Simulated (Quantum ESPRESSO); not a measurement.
# HgS (Fm-3m) in Quantum ESPRESSO: further runs, part 2 of 2

Quantum ESPRESSO 7.5. Earlier steps stand in the parts before.

## 3. Band structure, PBEsol

Contents of pw.in:

```
&CONTROL
  calculation = 'scf'
  prefix = 'pwscf'
  outdir = './tmp'
  pseudo_dir = './pseudo'
  tprnfor = .true.
  tstress = .true.
  disk_io = 'low'
/
&SYSTEM
  ibrav = 0
  nat = 2
  ntyp = 2
  ecutwfc = 66
  nbnd = 20
  occupations = 'smearing'
  smearing = 'fd'
  degauss = 0.00367493
/
&ELECTRONS
  conv_thr = 4d-10
  electron_maxstep = 120
  mixing_beta = 0.5
/
ATOMIC_SPECIES
Hg   200.5920 Hg.upf
S     32.0600 S.upf
CELL_PARAMETERS bohr
   0.0000000000    5.2737815282    5.2737815282
   5.2737815282    0.0000000000    5.2737815282
   5.2737815282    5.2737815282    0.0000000000
ATOMIC_POSITIONS bohr
Hg     0.0000000000    0.0000000000    0.0000000000
S      5.2737815282    5.2737815282    5.2737815282
K_POINTS automatic
8 8 8 0 0 0
```

Contents of bands.in:

```
&CONTROL
  calculation = 'bands'
  prefix = 'pwscf'
  outdir = './tmp'
  pseudo_dir = './pseudo'
  disk_io = 'low'
  verbosity = 'high'
/
&SYSTEM
  ibrav = 0
  nat = 2
  ntyp = 2
  ecutwfc = 66
  nbnd = 20
  occupations = 'smearing'
  smearing = 'fd'
  degauss = 0.00367493
/
&ELECTRONS
  conv_thr = 1d-08
  electron_maxstep = 120
  mixing_beta = 0.5
  diago_full_acc = .true.
/
ATOMIC_SPECIES
Hg   200.5920 Hg.upf
S     32.0600 S.upf
CELL_PARAMETERS bohr
   0.0000000000    5.2737815282    5.2737815282
   5.2737815282    0.0000000000    5.2737815282
   5.2737815282    5.2737815282    0.0000000000
ATOMIC_POSITIONS bohr
Hg     0.0000000000    0.0000000000    0.0000000000
S      5.2737815282    5.2737815282    5.2737815282
K_POINTS crystal
60
 0.0000000000  0.0000000000  0.0000000000 1
 0.0625000000  0.0000000000  0.0625000000 1
 0.1250000000  0.0000000000  0.1250000000 1
 0.1875000000  0.0000000000  0.1875000000 1
 0.2500000000  0.0000000000  0.2500000000 1
 0.3125000000  0.0000000000  0.3125000000 1
 0.3750000000  0.0000000000  0.3750000000 1
 0.4375000000  0.0000000000  0.4375000000 1
 0.5000000000  0.0000000000  0.5000000000 1
 0.5000000000  0.0625000000  0.5625000000 1
 0.5000000000  0.1250000000  0.6250000000 1
 0.5000000000  0.1875000000  0.6875000000 1
 0.5000000000  0.2500000000  0.7500000000 1
 0.4375000000  0.3125000000  0.7500000000 1
 0.3750000000  0.3750000000  0.7500000000 1
 0.3375000000  0.3375000000  0.6750000000 1
 0.3000000000  0.3000000000  0.6000000000 1
 0.2625000000  0.2625000000  0.5250000000 1
 0.2250000000  0.2250000000  0.4500000000 1
 0.1875000000  0.1875000000  0.3750000000 1
 0.1500000000  0.1500000000  0.3000000000 1
 0.1125000000  0.1125000000  0.2250000000 1
 0.0750000000  0.0750000000  0.1500000000 1
 0.0375000000  0.0375000000  0.0750000000 1
 0.0000000000  0.0000000000  0.0000000000 1
 0.0625000000  0.0625000000  0.0625000000 1
 0.1250000000  0.1250000000  0.1250000000 1
 0.1875000000  0.1875000000  0.1875000000 1
 0.2500000000  0.2500000000  0.2500000000 1
 0.3125000000  0.3125000000  0.3125000000 1
 0.3750000000  0.3750000000  0.3750000000 1
 0.4375000000  0.4375000000  0.4375000000 1
 0.5000000000  0.5000000000  0.5000000000 1
 0.5250000000  0.4500000000  0.5250000000 1
 0.5500000000  0.4000000000  0.5500000000 1
 0.5750000000  0.3500000000  0.5750000000 1
 0.6000000000  0.3000000000  0.6000000000 1
 0.6250000000  0.2500000000  0.6250000000 1
 0.5833333333  0.2500000000  0.6666666667 1
 0.5416666667  0.2500000000  0.7083333333 1
 0.5000000000  0.2500000000  0.7500000000 1
 0.5000000000  0.2857142857  0.7142857143 1
 0.5000000000  0.3214285714  0.6785714286 1
 0.5000000000  0.3571428571  0.6428571429 1
 0.5000000000  0.3928571429  0.6071428571 1
 0.5000000000  0.4285714286  0.5714285714 1
 0.5000000000  0.4642857143  0.5357142857 1
 0.5000000000  0.5000000000  0.5000000000 1
 0.4821428571  0.4821428571  0.5357142857 1
 0.4642857143  0.4642857143  0.5714285714 1
 0.4464285714  0.4464285714  0.6071428571 1
 0.4285714286  0.4285714286  0.6428571429 1
 0.4107142857  0.4107142857  0.6785714286 1
 0.3928571429  0.3928571429  0.7142857143 1
 0.3750000000  0.3750000000  0.7500000000 1
 0.6250000000  0.2500000000  0.6250000000 1
 0.5937500000  0.1875000000  0.5937500000 1
 0.5625000000  0.1250000000  0.5625000000 1
 0.5312500000  0.0625000000  0.5312500000 1
 0.5000000000  0.0000000000  0.5000000000 1
```

Potentials or basis: PseudoDojo 0.4.1 SR PBEsol standard.

Started as:

```sh
OMP_NUM_THREADS=1 pw.x -in pw.in > pw.out
OMP_NUM_THREADS=1 pw.x -in bands.in > bands.out
```

pw.out:

```text
This program is part of the open-source Quantum ESPRESSO suite
     for quantum simulation of materials; please cite
         "P. Giannozzi et al., J. Phys.:Condens. Matter 21 395502 (2009);
         "P. Giannozzi et al., J. Phys.:Condens. Matter 29 465901 (2017);
         "P. Giannozzi et al., J. Chem. Phys. 152 154105 (2020);
     in publications or presentations arising from this work. More details at

     Message from routine setup:
     using ibrav=0 with symmetry is DISCOURAGED, use correct ibrav instead

     G-vector sticks info
     --------------------
     sticks:   dense  smooth     PW     G-vecs:    dense   smooth      PW
     Sum        1015    1015    301                21187    21187    3479

     Using Slab Decomposition

     bravais-lattice index     =            0
     lattice parameter (alat)  =       7.4583  a.u.
     unit-cell volume          =     293.3570 (a.u.)^3
     number of atoms/cell      =            2
     number of atomic types    =            2
     number of electrons       =        26.00
[... 334 lines left out ...]
    18.4888  21.1892  23.3848  23.8576

          k =-0.7071 0.3536 0.0000 (  2656 PWs)   bands (ev):

  -104.2181 -52.4934 -52.4934 -52.4929  -1.9291   3.6068   3.9196   3.9196
     4.4240   4.8074   6.5025   6.8848   6.8848  12.2618  16.3412  17.3701
    17.3701  22.4288  22.4288  23.8318

     the Fermi energy is    10.1489 ev

!    total energy              =    -355.14533354 Ry
     estimated scf accuracy    <          6.0E-12 Ry
     smearing contrib. (-TS)   =      -0.00065376 Ry
     internal energy E=F+TS    =    -355.14467978 Ry

     The total energy is F=E-TS. E is the sum of the following terms:
     one-electron contribution =    -173.41084711 Ry
     hartree contribution      =      93.67895163 Ry
     xc contribution           =     -61.09448683 Ry
     ewald contribution        =    -214.31829747 Ry

     convergence has been achieved in   9 iterations

     Forces acting on atoms (cartesian axes, Ry/au):

     atom    1 type  1   force =    -0.00000000   -0.00000000    0.00000000
     atom    2 type  2   force =    -0.00000000   -0.00000000   -0.00000000

     Total force =     0.000000     Total SCF correction =     0.000000

     Computing stress (Cartesian axis) and pressure

          total   stress  (Ry/bohr**3)                   (kbar)     P=      -50.24
  -0.00034154   0.00000000   0.00000000          -50.24        0.00        0.00
   0.00000000  -0.00034154   0.00000000            0.00      -50.24        0.00
   0.00000000   0.00000000  -0.00034154            0.00        0.00      -50.24

=------------------------------------------------------------------------------=
   JOB DONE.
=------------------------------------------------------------------------------=
```

Results:

```
Free energy            : -4831.9984 eV
Pressure               : -5.0 GPa
Band gap on the k mesh : none (metal or under the smearing width)
```

Levels at the corners of the path, in eV from the Fermi level:
```
point  band 9  band 10  band 11  band 12  band 13  band 14  band 15  band 16  band 17  band 18
    Γ   -6.16    -6.16    -1.25    -1.25    -1.25    -0.99     9.44     9.44     9.44    10.53
    X   -5.73    -5.16    -4.39    -2.48    -2.48    -1.73     6.54     8.83    10.40    10.40
    W   -5.72    -5.34    -3.65    -3.26    -3.26     2.11     6.19     7.22     7.22    12.28
    K   -5.78    -5.53    -4.09    -3.65    -1.50     0.76     6.25     7.86     8.31    10.26
    Γ   -6.16    -6.16    -1.25    -1.25    -1.25    -0.99     9.44     9.44     9.44    10.53
    L   -5.83    -5.83    -4.85     0.11     0.11     3.01     4.67     5.49     5.49    12.00
    U   -5.78    -5.53    -4.09    -3.65    -1.50     0.76     6.25     7.86     8.31    10.26
    W   -5.72    -5.34    -3.65    -3.26    -3.26     2.11     6.19     7.22     7.22    12.28
    L   -5.83    -5.83    -4.85     0.11     0.11     3.01     4.67     5.49     5.49    12.00
    K   -5.78    -5.53    -4.09    -3.65    -1.50     0.76     6.25     7.86     8.31    10.26
    U   -5.78    -5.53    -4.09    -3.65    -1.50     0.76     6.25     7.86     8.31    10.26
    X   -5.73    -5.16    -4.39    -2.48    -2.48    -1.73     6.54     8.83    10.40    10.40
```

Caveat: spin-orbit coupling is left out, which moves the levels of the heavy elements.
